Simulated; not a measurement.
# Random displacements in TiSi

These are results of DFT r2SCAN, scalar-relativistic, plane waves, PAW, not measurements. Settings: plane waves to 500 eV, k-mesh 12×6×10 (Γ-centred), Gaussian smearing 0.15 eV. No spin polarisation. Energies are free energies at this smearing, counted from the undisturbed cell; pressure is positive in compression.

Zero of the scan (relaxed at this level; it needn't be the usual structure):

```
CELL_PARAMETERS angstrom
3.62650 0.00000 0.00000
0.00000 7.61547 0.00000
0.00000 0.00000 4.16785
ATOMIC_POSITIONS crystal
Ti 0.00000 0.50000 0.05075
Ti 0.50000 0.50000 0.55075
Ti 0.50000 0.00000 0.55075
Ti 0.00000 0.00000 0.05075
Si 0.00000 0.75000 0.55075
Si 0.00000 0.25000 0.55075
Si 0.50000 0.25000 0.05075
Si 0.50000 0.75000 0.05075
```

The atoms are displaced (Å, in the unstrained cell):

```
atom ux uy uz
 Ti1  -0.016   0.152  -0.128
 Ti2   0.035  -0.110  -0.002
 Ti3   0.077   0.058   0.189
 Ti4   0.110  -0.045   0.029
 Si5  -0.036  -0.006  -0.001
 Si6  -0.094  -0.104   0.019
 Si7  -0.157   0.127  -0.105
 Si8   0.081  -0.071  -0.003
```

The cell is not strained.

(1) What are the energy change, the stress and the forces?

Results:

(1) ΔE = 107.4 meV/atom; stress (xx, yy, zz, yz, xz, xy; compression positive) (4.68, 3.19, 3.12, -1.38, -0.15, -0.71) GPa.
```
atom Fx (eV/Å) Fy Fz
 Ti1       0.46  -1.63   1.12
 Ti2      -0.79   0.90  -1.28
 Ti3      -0.95  -0.52  -1.47
 Ti4      -0.81  -0.41   1.25
 Si5       0.50   0.07  -0.36
 Si6       1.30   1.28  -0.09
 Si7       0.94  -1.05   0.60
 Si8      -0.65   1.36   0.23
```

Cost: 1 run of about 3 core-minutes, on Intel Xeon 6975P-C (Granite Rapids) (shared hosts).